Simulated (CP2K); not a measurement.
SbAs:

```xyz
2
Lattice="4.3957 0.0000 0.0000 2.5157 3.6046 0.0000 2.5157 1.3121 3.3574" Properties=species:S:1:pos:R:3 pbc="T T T"
Sb    7.2674    3.7903    2.5882
As    2.1598    1.1264    0.7692
```

The cell is a database's computed one.

Program: CP2K 2026.2. Alike in all runs: no spin polarisation; cell as given; k mesh 8 × 8 × 8.

Question: Order these runs on this cell by their pressure, lowest first.
A. level PBEsol; potentials or basis GTH_POTENTIALS Sb GTH-PADE-q5, As GTH-PADE-q5; DZVP-MOLOPT-SR-GTH basis; smearing fermi-dirac 0.05 eV; hirshfeld SHAPE_FUNCTION DENSITY; VORONOI_RADII VDW; CUTOFF of the grids 450 Ry
B. level r2SCAN; potentials or basis POTENTIAL_UZH Sb GTH-SCAN-q5, As GTH-SCAN-q5; TZVP-MOLOPT-SCAN-GTH basis; smearing fermi-dirac 0.01 eV; CUTOFF of the grids 675 Ry; points a segment of the path (NPOINTS) 6; bands added on the path 6
C. level TASK; potentials or basis POTENTIAL_UZH Sb GTH-SCAN-q5, As GTH-SCAN-q5; TZVP-MOLOPT-SCAN-GTH basis; smearing fermi-dirac 0.05 eV; CUTOFF of the grids 675 Ry; points a segment of the path (NPOINTS) 10; bands added on the path 2

Answer: A (-2.7 GPa), B (-1.0 GPa), C (1.5 GPa).

Caveats: the basis of atomic orbitals isn't converged, which shifts pressures, moduli and gaps; the potentials were made for another functional, which shifts forces and pressure (some runs).

Not every run made on this cell is shown here.

Run times: 3 timed runs behind this (inputs of 2 atoms) took 18 to 34 s of wall time each, on one thread of Arm Neoverse V2 or Intel Xeon 6975P-C (Granite Rapids). For example: r2SCAN band structure, 31 s; TASK band structure, 34 s. Launch command of the longest: `OMP_NUM_THREADS=1 cp2k.psmp -i sbas_bands.inp -o sbas_bands.out`. The times give a sense of scale, and aren't a controlled comparison. The hosts were shared, so the times are rough.
